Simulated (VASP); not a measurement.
# Li2S: single point with PBE

Li2S:

```
Li S
1.0
    -0.00205    2.80451    2.82352
     2.77811    0.03196    2.78950
     2.83314    2.82552   -0.02306
Li S
2 1
Direct
  0.30900 0.22918 0.23814
  0.74098 0.75705 0.74584
  0.95001 0.01377 0.01602
```

The cell isn't the ideal one: all atoms moved at random, cell strained at random.

```
Program             : VASP 6.6.1
Task                : single point
Functional          : PBE
Potentials or basis : VASP PAW PBE potentials, release 64 (Li_sv, S)
Cutoff              : 520 eV
k mesh              : 8 × 8 × 8
Occupations         : gaussian, width 0.02 eV
Spin                : no spin polarisation
```

```
Largest force          : 1.825 eV/Å
Band gap on the k mesh : 3.19 eV, indirect (least direct gap 4.29 eV)
```

Forces on the atoms (eV/Å):
```
Li   0.997 -1.080 -1.035
Li   0.048  0.036 -0.038
S   -1.045  1.044  1.073
```

Levels at points of the mesh, in eV from the valence-band top:
| k point | band 3 | band 4 | band 5 | band 6 | band 7 | band 8 | band 9 | band 10 |
| --- | --- | --- | --- | --- | --- | --- | --- | --- |
| (0.00, 0.00, 0.00) | -11.26 | -0.44 | -0.11 | 0.00 | 4.29 | 6.07 | 6.35 | 6.46 |
| (0.50, 0.00, 0.00) | -10.85 | -3.10 | -0.66 | -0.59 | 6.20 | 6.66 | 6.76 | 8.42 |
| (0.00, 0.50, 0.00) | -10.77 | -3.12 | -0.92 | -0.59 | 6.02 | 6.07 | 6.66 | 8.44 |
| (0.50, 0.50, 0.00) | -10.69 | -2.38 | -1.64 | -1.55 | 3.24 | 6.94 | 11.04 | 11.21 |
| (0.00, 0.00, 0.50) | -10.83 | -3.12 | -0.78 | -0.48 | 6.04 | 6.32 | 6.91 | 8.41 |
| (0.50, 0.00, 0.50) | -10.68 | -2.37 | -1.75 | -1.50 | 3.20 | 6.94 | 11.13 | 11.42 |
| (0.00, 0.50, 0.50) | -10.69 | -2.37 | -1.62 | -1.58 | 3.19 | 6.89 | 11.03 | 11.43 |
| (0.50, 0.50, 0.50) | -10.79 | -3.12 | -0.86 | -0.55 | 6.02 | 6.23 | 6.73 | 8.39 |

Run time: 5.5 min on 1 thread of Intel(R) Xeon(R) Platinum 8175M CPU @ 2.50GHz (Skylake/Cascade Lake) (shared host), peak memory 0.25 GiB.

Caveat: forces of over 1 eV/Å show positions far from the minimum, so gaps and moduli don't describe the material at rest. A k mesh can miss the band edges.
